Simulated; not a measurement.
Relaxed structure of H2S on the (100) surface of TaN, one molecule per 38.5 Å² (the molecule's atoms stand last):

```
CELL_PARAMETERS angstrom
6.20149 0.00000 0.00000
0.00000 6.20149 0.00000
0.00000 0.00000 24.41152
ATOMIC_POSITIONS crystal
Ta 0.50000 0.50000 0.32771
Ta 0.50000 0.00000 0.32771
Ta 0.00000 0.50000 0.32771
Ta 0.00000 0.00000 0.32771
N 0.25000 0.25000 0.32771
N 0.25000 0.75000 0.32771
N 0.75000 0.25000 0.32771
N 0.75000 0.75000 0.32771
Ta 0.75194 0.77045 0.41977
Ta 0.74857 0.22384 0.41522
Ta 0.25082 0.72990 0.42007
Ta 0.25414 0.27856 0.41570
N 0.53242 0.50249 0.41381
N 0.47011 0.00047 0.41539
N 0.97103 0.49661 0.41534
N 0.03184 0.00517 0.41617
Ta 0.99299 0.99144 0.50213
Ta 0.00822 0.51372 0.50161
Ta 0.51126 0.98900 0.50203
Ta 0.49491 0.51149 0.50338
N 0.75555 0.74570 0.51878
N 0.75356 0.24921 0.50844
N 0.24943 0.76258 0.51711
N 0.25002 0.25042 0.50801
S 0.48739 0.47168 0.61037
H 0.48936 0.24956 0.60837
H 0.70672 0.47659 0.61695
```

The calculation used DFT PBE+D3(BJ), scalar-relativistic, plane waves, PAW. Cutoff 420 eV; k points 3×3×1 on the computed 27-atom cell (Γ-centred); Gaussian smearing, width 0.10 eV; no spin polarisation. The cell repeats along c with a dipole correction in the vacuum.

The slab and the molecular layer are also computed alone at these places.

Question: How does the adsorption energy per molecule split into interaction and deformation?

Answer: E_ads = -1.508 eV: interaction of the rigid parts -0.957 eV, deformation of the slab -0.552 eV, deformation of the molecule with its lateral interactions +0.001 eV.

Question: How much charge moves across the plane at z = 13.76 Å, midway between slab and molecule?

Answer: No net charge (under 0.01 e); half the integral of |Δρ| is 0.47 e.

Question: How does the density difference (whole less rigid parts, positive where electrons gather), summed over the plane, run along c?

Answer: (z (Å), Δρ (e/Å)): (6.10, -0.002), (6.24, -0.001), (6.37, -0.001), (6.65, 0.002), (6.78, 0.004), (6.92, 0.006), (7.05, 0.007), (7.32, 0.004), (7.46, -0.001), (7.59, -0.005), (7.73, -0.007), (7.87, -0.004), (8.14, 0.004), (8.27, 0.002), (8.41, -0.001), (8.54, -0.003), (8.68, -0.003), (8.95, -0.001), (9.09, 0.000), (9.22, 0.000), (9.36, -0.001), (9.63, -0.004), (9.76, -0.007), (9.90, -0.011), (10.04, -0.007), (10.17, 0.013), (10.44, 0.038), (10.58, 0.024), (10.71, 0.005), (10.85, -0.015), (11.12, -0.037), (11.26, -0.035), (11.39, -0.023), (11.53, -0.004), (11.66, 0.013), (11.93, 0.001), (12.07, -0.017), (12.21, -0.024), (12.34, -0.025), (12.48, -0.037), (12.75, -0.110), (12.88, -0.119), (13.02, -0.085), (13.16, -0.022), (13.43, 0.111), (13.56, 0.155), (13.70, 0.176), (13.83, 0.174), (13.97, 0.146), (14.24, 0.037), (14.38, -0.018), (14.51, -0.047), (14.65, -0.034), (14.92, 0.069), (15.05, 0.091), (15.19, 0.068), (15.33, 0.020), (15.46, -0.027), (15.73, -0.074), (15.87, -0.076), (16.00, -0.070), (16.14, -0.060), (16.27, -0.049), (16.55, -0.029), (16.68, -0.022), (16.82, -0.016), (16.95, -0.012), (17.22, -0.006), (17.36, -0.004), (17.49, -0.003)

The reference crystal is the rock-salt form of TaN, which isn't its usual structure.

Wall time of the runs, where recorded: PBE+D3(BJ) cell relaxation (2 atoms), 6.8 s on 4 threads; PBE+D3(BJ) single point (3 runs, 3 to 27 atoms), 1.6 to 21 s each on 4 threads; PBE+D3(BJ) relaxation (4 runs, 3 to 27 atoms), 29 s to 13 min each on 1 to 4 threads. They ran on Arm Neoverse V1 or Arm Neoverse V2 (where recorded). Launch command of the longest: `dft run input.yaml --threads 4 --pin off --max-ram 10240MiB --backend cpu --events-out ev --progress --plain --runs-dir out`. Each time covers all that its run computed. Some hosts were shared, so the times are rough. The program was a development build.
